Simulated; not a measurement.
YSb, 2 atoms in the cell. The typed cell holds 2 atoms: a = 4.377 Å, b = 4.377 Å, c = 4.377 Å, α = 60.00°, β = 60.00°, γ = 60.00°.  The cell isn't the ideal one: atoms moved at random, drawn with an rms of 0.05 Å.

| Item | Value |
| --- | --- |
| Program | unnamed code |
| Task | single point |
| Functional | PBEsol |
| Potentials or basis | built-in PAW |
| Cutoff | 420 eV (not typed: the program's choice for these potentials) |
| k mesh | 8 × 8 × 8 |
| Occupations | fermi-dirac, width 0.05 eV |
| Spin | no spin polarisation |

Potentials or basis: built-in PAW.

Launch:

```console
$ dft run input.yaml --threads 2 --pin off --max-ram 5632MiB --backend cpu --events-out ev --progress --plain --runs-dir out
```

Hardware: 2 threads of Arm Neoverse V2 (shared host).

Task: Estimate the wall time of this run.

Result: Wall time 9.9 s on 2 threads of Arm Neoverse V2, with other jobs on the host, peak memory 0.55 GiB. Counts: scf iterations 6, plane waves 1139, k points 260, bands 17.
